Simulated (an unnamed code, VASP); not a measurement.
# LiF (Griceite) in two plane-wave programs

Wanted: the spread between two codes on one cell, functional and k mesh. The cell is taken from a series of VASP runs on this material, whose earlier steps may have relaxed, scaled or displaced it; both programs get it as it stands. Other levels of theory on this material are compared in a session of their own.

Method: plane waves, with VASP 6.6.1 beside it; band structure at PBE and dielectric response at LDA, in the unnamed code.

### 1. Set-up

The structure is cubic, space group Fm-3m (No. 225). The conventional cell has a = 4.028 Å, b = 4.028 Å, c = 4.028 Å, α = 90.00°, β = 90.00°, γ = 90.00°. Nearest to F lie 6 Li at 2.01 Å. Nearest to Li lie 6 F at 2.01 Å. Farther neighbours and most contacts between anions are not listed.

### 2. The unnamed code: band structure, PBE

The unnamed code runs on its default PAW (the set named soft_2) files.

The same path points are solved in both programs, so levels can be compared one by one.

Contents of input.yaml:

```yaml
crystal:
  lattice:
    - [0.0, 2.014, 2.014]
    - [2.014, 0.0, 2.014]
    - [2.014, 2.014, 0.0]
  atoms:
    - { symbol: F, position: [0.5, 0.5, 0.5] }
    - { symbol: Li, position: [0.0, 0.0, 0.0] }
hamiltonian:
  xc: pbe
  pseudopotentials: { kind: paw }
kpoints:
  mp_grid: { grid: [10, 10, 10] }
  band_path:
    path:
      - [0.0, 0.0, 0.0]
      - [0.16667, 0.0, 0.16667]
      - [0.33333, 0.0, 0.33333]
      - [0.5, 0.0, 0.5]
      - [0.5, 0.08333, 0.58333]
      - [0.5, 0.19444, 0.69444]
      - [0.5, 0.25, 0.75]
      - [0.45833, 0.29167, 0.75]
      - [0.40278, 0.34722, 0.75]
      - [0.375, 0.375, 0.75]
      - [0.20833, 0.20833, 0.41667]
      - [0.08333, 0.08333, 0.16667]
      - [0.04167, 0.04167, 0.08333]
      - [0.0, 0.0, 0.0]
      - [0.22222, 0.22222, 0.22222]
      - [0.38889, 0.38889, 0.38889]
      - [0.51389, 0.47222, 0.51389]
      - [0.55556, 0.38889, 0.55556]
      - [0.61111, 0.27778, 0.61111]
      - [0.61111, 0.25, 0.63889]
      - [0.56944, 0.25, 0.68056]
      - [0.51389, 0.25, 0.73611]
      - [0.5, 0.27778, 0.72222]
      - [0.5, 0.38889, 0.61111]
      - [0.5, 0.47222, 0.52778]
      - [0.48611, 0.48611, 0.52778]
      - [0.43056, 0.43056, 0.63889]
      - [0.38889, 0.38889, 0.72222]
      - [0.59722, 0.19444, 0.59722]
      - [0.55556, 0.11111, 0.55556]
      - [0.5, 0.0, 0.5]
    npoints: 1
scf:
  occupations: { method: gaussian, width: 0.03 }
  n_extra_bands: 7
output:
  forces: true
  stress: true
  eigenvalues: true
```

The run is started by

```
$ dft run input.yaml --threads 2 --pin off --max-ram 4608MiB --backend cpu --events-out ev --progress --plain --runs-dir out
```

Numbers of over 12 decimals in the logs are rounded to 6 here.

The program printed:

```text
scf.n_extra_bands = 7 over 5 filled bands (N_el = 10.0): the run solves 12 bands
Engine: dft, x86_64-unknown-linux-gnu
Pseudopotentials: kind: paw
Pseudopotential: F, paw, valence charge 7, recommended cutoff 420 eV (normal), F.paw
Pseudopotential: Li, paw, valence charge 3, recommended cutoff 420 eV (normal), Li.paw
Functional definition: PBE
  parameter kappa = 0.804
  parameter beta = 0.066725
  exchange = pbe_x(kappa = kappa, mu = beta*pi^2/3)
  correlation = pbe_c(beta = beta)
Crystal: 2 atoms, lattice volume = 16.338 Å³
Basis set: ecut = 420 eV, 331 PW (Γ), exchange–correlation on 40×40×40 points (8 copies of the dense FFT grid, shifted against one another)
Bands: 12, of which v1, the nominal top of the filled ones, is band 5 counted from 1 (4 counted from 0)
Symmetry: 48 space group operations
Space group: Fm-3m (ITA 225), of the structure as read, at distance tolerance 2.5e-5 Å
k-points: 47 of 1000
Non-local potential: F, projectors of the file, l = 0: 2, l = 1: 2, l = 2: 1
Non-local potential: Li, projectors of the file, l = 0: 3, l = 1: 2, l = 2: 1
PAW form: soft (Blöchl's): semilocal exchange-correlation on the pseudo side does not see the compensation charge
PAW one-centre angular grid: F, 110 points (default); XC on 64 Gauss nodes
PAW one-centre angular grid: Li, 110 points (default); XC on 64 Gauss nodes
Initial density: superposition of atomic densities (neutral atoms: chi_scale 0, normalization atom), corrected by the library's trained network
Initial wavefunctions: pseudopotential atomic-orbital guess
Functional: x = pbe(κ = 0.804, μ = 0.219515), c = pbe(β = 0.066725)
SCF iter   1: F=—  HF=-1016.167640 eV  |F-HF|=—  |Δ(HF+E_count)|=         —  Δρ=1.04e-3  dr2=9.35e-5  ethr=1.77e-3  ⟨swp⟩=5.6  Hψ=3112  notcnv=0  defer=18
preconditioner: auto → none  [insulator: Δε(μ)=9.078 eV  Ē_g=28.045 eV  σ=0.030 eV  W_gap=1.00  n_scr=0 (ndim 8)  ℏωp=26.0 eV  f_vac=0.000  D(μ)=0.00/eV (n_scr^D=0)  ε∞_Penn≈1.9]
SCF iter   2: F=—  HF=-1016.167633 eV  |F-HF|=—  |Δ(HF+E_count)|=   6.85e-6  Δρ=1.62e-3  dr2=2.64e-4  ethr=9.35e-7  ⟨swp⟩=2.0  Hψ=1088  notcnv=0  defer=73
SCF iter   3: F=—  HF=-1016.167580 eV  |F-HF|=—  |Δ(HF+E_count)|=   5.31e-5  Δρ=7.63e-4  dr2=6.01e-5  ethr=9.35e-7  ⟨swp⟩=2.3  Hψ=610  notcnv=0  defer=73
SCF iter   4: F=—  HF=-1016.167584 eV  |F-HF|=—  |Δ(HF+E_count)|=   3.37e-6  Δρ=1.49e-4  dr2=1.59e-6  ethr=6.01e-7  ⟨swp⟩=2.4  Hψ=600  notcnv=0  defer=73
SCF iter   5: F=—  HF=-1016.167589 eV  |F-HF|=—  |Δ(HF+E_count)|=   5.38e-6  Δρ=1.89e-4  dr2=3.92e-6  ethr=1.59e-8  ⟨swp⟩=2.6  Hψ=625  notcnv=0  defer=73
SCF iter   6: F=—  HF=-1016.167588 eV  |F-HF|=—  |Δ(HF+E_count)|=   7.74e-7  Δρ=1.08e-4  dr2=1.29e-6  ethr=1.59e-8  ⟨swp⟩=1.8  Hψ=561  notcnv=0  defer=73
SCF iter   7: F=-1016.167588 eV  HF=-1016.167588 eV  |F-HF|=1.25e-8  |Δ(HF+E_count)|=   3.99e-7  Δρ=1.14e-5  dr2=1.45e-8  ethr=1.00e-9  ⟨swp⟩=5.3  Hψ=2406  notcnv=0
SCF 1 converged in 7 iterations: F = -1016.167588 eV  dr2 = 1.45e-8
  greatest PAW one-centre occupation: 1.000 electrons in one spin orbital (limit 2), on the Li atom at site 1 (counted from 0), in its partial waves of l = 0
NSCF: frozen V_eff on 31 k-points
SCF converged after 7 iterations
Free energy (F): -1016.167588 eV
Harris-Foulkes:  -1016.167588 eV  (|F-HF|=1.25e-8)
Internal energy: -1016.167588 eV  (E = F + TS)
E sigma→0 (E₀):  -1016.167588 eV
Fermi energy:    5.542573 eV
--- Per-component energies (eV) ---
  E_band       = -117.692658
  E_kinetic    = 230.619632
  E_local      = -640.971516  (includes V_loc(G=0)·N_el)
  E_nonlocal   = 40.381087
  E_hartree    = 224.577954
  E_xc         = -91.833916
  E_vxc        = -117.800862  (∫ρ·V_xc dr)
  E_paw        = -221.813358  (= ΣΔE_a)
  E_vpaw       = -79.075821  (= ΣTr[D̂ρ^β])
  E_aug_tail   = 0.002217  (compensation charges beyond the density's cutoff)
  E_ewald      = -557.129686
  E_smearing   = -0.000000  (= −TS)
  E_closure    = 0.000000  (closes the sum)
  Σ components = -1016.167588   (vs F -1016.167588, Δ=0.00e0)
--- Forces (eV/Å), atoms counted from 1 ---
  atom   1  F      0.00000000    -0.00000000    -0.00000000
  atom   2  Li    -0.00000000     0.00000000    -0.00000000
  max |Σ_I F_I| component: 3.33e-29 eV/Å
--- Stress (GPa, compression-positive) ---
        2.120851      -0.000000      -0.000000
        0.000000       2.120851      -0.000000
        0.000000      -0.000000       2.120851
  P = ⅓ Tr σ = 2.1209 GPa (21.209 kbar)
--- Band table (eV; the first three rows and the last of 47) ---
  k-point 0: bands = [... 1 lower, -18.9696, 0.9980, 0.9980, 0.9980, 10.0871, 24.9531, 24.9531, 24.9531, ... 3 higher]
  k-point 1: bands = [... 1 lower, -18.9310, 0.7105, 0.9752, 0.9752, 10.3803, 22.2914, 23.7120, 23.7120, ... 3 higher]
  k-point 2: bands = [... 1 lower, -18.8275, 0.0214, 0.9170, 0.9170, 11.0347, 19.8263, 22.2242, 22.2242, ... 3 higher]
  k-point 46: bands = [... 1 lower, -18.2980, -1.3722, -0.7582, 0.1842, 15.9411, 16.2642, 18.4474, 20.3414, ... 3 higher]
```

Run time: 0.75 s. Hardware: 2 threads of AMD EPYC 7B13 (Zen 3), shared host; peak memory 0.32 GiB.

In the SCF lines HF is the Harris–Foulkes energy and dr2 the Hartree energy of the density residual, in eV; the loop may stop once dr2 is under the threshold and the program's other checks hold. Hψ counts applications of the Hamiltonian.

### 3. VASP: band structure, PBE

The same cell, functional, mesh and smearing now go to VASP, with its own data sets and cutoff.

Lines of VASP's logs that name or quote its potential files are left out.

Contents of INCAR:

```
SYSTEM = LiF
PREC = Accurate
ENCUT = 580
EDIFF = 1E-06
NELM = 100
ISMEAR = 0
SIGMA = 0.03
LREAL = .FALSE.
ALGO = Normal
GGA = PE
NBANDS = 17
LORBIT = 11
LWAVE = .FALSE.
LCHARG = .FALSE.
KPAR = 4
LASPH = .TRUE.
```

Contents of POSCAR:

```
LiF
1.0
    0.0000000000      2.0140000000      2.0140000000
    2.0140000000      0.0000000000      2.0140000000
    2.0140000000      2.0140000000      0.0000000000
F Li
1 1
Direct
    0.5000000000      0.5000000000      0.5000000000
    0.0000000000      0.0000000000      0.0000000000
```

Contents of KPOINTS:

```
Automatic mesh
0
Gamma
10 10 10
0 0 0
```

Contents of KPOINTS_OPT:

```
Line mode
10
Line-mode
Reciprocal
  0.00000000   0.00000000   0.00000000 GAMMA
  0.50000000   0.00000000   0.50000000 X

  0.50000000   0.00000000   0.50000000 X
  0.50000000   0.25000000   0.75000000 W

  0.50000000   0.25000000   0.75000000 W
  0.37500000   0.37500000   0.75000000 K

  0.37500000   0.37500000   0.75000000 K
  0.00000000   0.00000000   0.00000000 GAMMA

  0.00000000   0.00000000   0.00000000 GAMMA
  0.50000000   0.50000000   0.50000000 L

  0.50000000   0.50000000   0.50000000 L
  0.62500000   0.25000000   0.62500000 U

  0.62500000   0.25000000   0.62500000 U
  0.50000000   0.25000000   0.75000000 W

  0.50000000   0.25000000   0.75000000 W
  0.50000000   0.50000000   0.50000000 L

  0.50000000   0.50000000   0.50000000 L
  0.37500000   0.37500000   0.75000000 K

  0.62500000   0.25000000   0.62500000 U
  0.50000000   0.00000000   0.50000000 X
```

Potentials, in the order of the species: F and Li_sv (PBE family, release 64).

The run is started by

```
$ mpirun -np 4 vasp_std
```

The program printed:

```text
[banner, memory and clock lines left out]
running    4 mpi-ranks, on    1 nodes
 distrk:  each k-point on    1 cores,    4 groups
 distr:  one band on    1 cores,    1 groups

 POSCAR found type information on POSCAR F Li
 POSCAR found :  2 types and       2 ions
 LDA part: xc-table for (Slater+PW92), standard interpolation
 POSCAR, INCAR and KPOINTS ok, starting setup
 FFT: planning ... GRIDC
 FFT: planning ... GRID_SOFT
 FFT: planning ... GRID
 WAVECAR not read
 entering main loop
       N       E                     dE             d eps       ncg     rms          rms(c)
DAV:   1     0.411241738497E+02    0.41124E+02   -0.54239E+03  1638   0.648E+02
DAV:   2    -0.891102819902E+01   -0.50035E+02   -0.48683E+02  2148   0.173E+02
DAV:   3    -0.101424871604E+02   -0.12315E+01   -0.12293E+01  1815   0.229E+01
DAV:   4    -0.101486976951E+02   -0.62105E-02   -0.62097E-02  2042   0.177E+00
DAV:   5    -0.101487292886E+02   -0.31594E-04   -0.31593E-04  1794   0.106E-01    0.454E+00
DAV:   6    -0.962797053639E+01    0.52076E+00   -0.20851E+00  1897   0.694E+00    0.139E+00
DAV:   7    -0.963239954747E+01   -0.44290E-02   -0.18747E-02  2154   0.934E-01    0.867E-01
DAV:   8    -0.963905253610E+01   -0.66530E-02   -0.13911E-02  2062   0.934E-01    0.121E-01
DAV:   9    -0.963903208734E+01    0.20449E-04   -0.90154E-04  1943   0.215E-01    0.456E-02
DAV:  10    -0.963911933718E+01   -0.87250E-04   -0.13320E-04  1919   0.703E-02    0.199E-02
DAV:  11    -0.963912253469E+01   -0.31975E-05   -0.84396E-06  1963   0.205E-02    0.279E-03
DAV:  12    -0.963912359442E+01   -0.10597E-05   -0.53396E-07  1879   0.497E-03    0.818E-04
DAV:  13    -0.963912351251E+01    0.81910E-07   -0.64710E-08   906   0.156E-03
   1 F= -.96391235E+01 E0= -.96391235E+01  d E =-.572638E-61
 Start KPOINTS_OPT (optional k-point list driver)
k-point batch [1-47\100]
       N       E                     dE             ncg
DAV:   1    -0.411887797836E+04   -0.21935E+05     1622
DAV:   2    -0.640809534703E+04   -0.22892E+04     2153
DAV:   3    -0.646405829362E+04   -0.55963E+02     1804
DAV:   4    -0.646434430245E+04   -0.28601E+00     2108
DAV:   5    -0.646434610753E+04   -0.18051E-02     1838
DAV:   6    -0.646434612529E+04   -0.17759E-04     1978
DAV:   7    -0.646434612556E+04   -0.27021E-06     1701
[...]
k-point batch [95-100\100]
       N       E                     dE             ncg
DAV:   1     0.210876861500E+05   -0.37863E+04      204
DAV:   2     0.208225549997E+05   -0.26513E+03      268
DAV:   3     0.208167753547E+05   -0.57796E+01      247
DAV:   4     0.208167545579E+05   -0.20797E-01      261
DAV:   5     0.208167544797E+05   -0.78210E-04      268
DAV:   6     0.208167544792E+05   -0.44511E-06      263
```

OUTCAR, selected parts (step 3):

```text
ion  position               nearest neighbor table
   1  0.500  0.500  0.500-   2 2.01   2 2.01   2 2.01   2 2.01   2 2.01   2 2.01
   2  0.000  0.000  0.000-   1 2.01   1 2.01   1 2.01   1 2.01   1 2.01   1 2.01

  LATTYP: Found a face centered cubic cell.
 ALAT       =     4.0280000000

 Subroutine GETGRP returns: Found 48 space group operations
 (whereof 48 operations were pure point group operations)

The static configuration has the point symmetry O_h .

 Found     47 irreducible k-points:

   k-points           NKPTS =     47   k-points in BZ     NKDIM =     47   number of bands    NBANDS=     17

   dimension x,y,z NGX =    24 NGY =   24 NGZ =   24
   dimension x,y,z NGXF=    48 NGYF=   48 NGZF=   48

   ENCUT  =  580.0 eV  42.63 Ry    6.53 a.u.   5.59  5.59  5.59*2*pi/ulx,y,z

   NELECT =      10.0000    total number of electrons

 k-points in reciprocal lattice and weights: Automatic mesh
   0.00000000  0.00000000  0.00000000       0.001
   0.10000000  0.00000000  0.00000000       0.008
   0.20000000  0.00000000  0.00000000       0.008
   0.30000000  0.00000000  0.00000000       0.008
   0.40000000  0.00000000  0.00000000       0.008
   0.50000000  0.00000000  0.00000000       0.004
   0.10000000  0.10000000  0.00000000       0.006
   0.20000000  0.10000000  0.00000000       0.024
   0.30000000  0.10000000  0.00000000       0.024
[...]
-0.30000000  0.40000000  0.20000000       0.024
  -0.30000000  0.50000000  0.20000000       0.012

 average (electrostatic) potential at core
       1 -76.7659       2 -60.9625

 E-fermi :  -0.6774

 k-point     1 :       0.0000    0.0000    0.0000
  band No.  band energies     occupation
      1     -41.9382      2.00000
      2     -20.9957      2.00000
      3      -1.0213      2.00000
      4      -1.0213      2.00000
      5      -1.0213      2.00000
      6       8.0672      0.00000
      7      22.9464      0.00000
      8      22.9464      0.00000
      9      22.9464      0.00000
     10      23.3048      0.00000
    ...

 k-point     2 :       0.1000    0.0000    0.0000
  band No.  band energies     occupation
      1     -41.9326      2.00000
      2     -20.9570      2.00000
      3      -1.3092      2.00000
      4      -1.0443      2.00000
      5      -1.0443      2.00000
      6       8.3589      0.00000
      7      20.2608      0.00000
      8      21.6916      0.00000
      9      21.6916      0.00000
     10      24.3500      0.00000
    ...

 k-point     3 :       0.2000    0.0000    0.0000
  band No.  band energies     occupation
      1     -41.9179      2.00000
      2     -20.8529      2.00000
      3      -1.9985      2.00000
      4      -1.1031      2.00000
      5      -1.1031      2.00000
      6       9.0090      0.00000
      7      17.7933      0.00000
      8      20.1994      0.00000
      9      20.1994      0.00000
     10      25.3638      0.00000
    ...

  Total        0.1526795      0.1526795      0.1526795      0.0000000     -0.0000000      0.0000000
  in kB       14.9721057     14.9721057     14.9721057      0.0000000     -0.0000000      0.0000000
  external PRESSURE =      14.9721057 kB  Pullay stress =       0.0000000 kB

  energy-cutoff  :      580.00
  volume of cell :       16.34
      direct lattice vectors                 reciprocal lattice vectors
     0.000000000  2.014000000  2.014000000    -0.248262165  0.248262165  0.248262165
     2.014000000  0.000000000  2.014000000     0.248262165 -0.248262165  0.248262165
     2.014000000  2.014000000  0.000000000     0.248262165  0.248262165 -0.248262165

 POSITION                                       TOTAL-FORCE (eV/Angst)
 -----------------------------------------------------------------------------------
      2.01400      2.01400      2.01400         0.000000      0.000000     -0.000000
      0.00000      0.00000      0.00000        -0.000000     -0.000000      0.000000
 -----------------------------------------------------------------------------------
    total drift:                               -0.000000     -0.000000      0.000000

  FREE ENERGIE OF THE ION-ELECTRON SYSTEM (eV)
  ---------------------------------------------------
  free  energy   TOTEN  =        -9.6391235125 eV

  energy  without entropy=       -9.6391235125  energy(sigma->0) =       -9.63912351

 total charge
# of ion       s       p       d       tot
------------------------------------------
    1        1.725   4.412   0.000   6.137
    2        2.017   0.048   0.000   2.064
--------------------------------------------------
tot          3.742   4.460   0.000   8.201

[... 3 further parts left out ...]
```

The run ends at a pressure of 1.50 GPa.

### 4. Side by side

Known differences besides the potentials themselves: the cutoff is 420 eV in the unnamed code and 580 eV in VASP. Total energies have different zeros and are not compared.

Compared:

```tsv
quantity	unnamed code	VASP	difference
pressure (GPa)	2.12	1.50	+0.62
pressure without the unnamed code's Pulay correction (GPa)	1.43	1.50	-0.07
gap over the path points (eV)	9.088	9.088	+0.001
```

Levels at points of the path, from each program's valence-band top (eV; 3 filled, then empty):

```tsv
k (reciprocal lattice)	unnamed code	VASP
0.000 0.000 0.000	0.00 0.00 0.00 9.09 23.95	0.00 0.00 0.00 9.09 23.97
0.167 0.000 0.167	-0.70 -0.26 -0.26 10.20 20.51	-0.70 -0.26 -0.26 10.19 20.49
0.333 0.000 0.333	-2.20 -0.76 -0.76 12.84 17.51	-2.20 -0.76 -0.76 12.84 17.49
0.500 0.000 0.500	-3.00 -1.00 -1.00 14.82 16.50	-3.01 -1.00 -1.00 14.81 16.47
0.500 0.083 0.583	-2.88 -1.15 -0.95 14.83 16.06	-2.89 -1.15 -0.95 14.82 16.04
0.500 0.194 0.694	-2.40 -1.72 -0.82 14.93 15.29	-2.41 -1.73 -0.82 14.92 15.28
0.500 0.250 0.750	-2.07 -2.07 -0.80 15.07 15.07	-2.08 -2.08 -0.80 15.05 15.05
0.458 0.292 0.750	-2.30 -1.81 -0.78 14.96 14.97	-2.30 -1.82 -0.78 14.94 14.96
0.403 0.347 0.750	-2.47 -1.59 -0.74 14.57 14.92	-2.48 -1.59 -0.74 14.55 14.91
0.375 0.375 0.750	-2.49 -1.56 -0.73 14.50 14.91	-2.50 -1.56 -0.73 14.48 14.90
```

Among the levels compared at these points, filled levels agree within 7 meV and empty ones within 25 meV. The unnamed code's pressure holds a Pulay correction of 0.69 GPa; VASP's holds none.

(Part 1 of 2 ends here.)

[Lines on the potential files, build, host, timing and source positions are cut from VASP's logs without a mark.]

[Logs are printed without paths, hosts, clocks, repeated set-up lines and the standing remarks that a program may print on its own settings, such as how far it seeks lower states.]

[Hosts, paths, dates, database ids (printed as entryN), source tags and the programs' standing remarks are cut or masked in the printed files.]
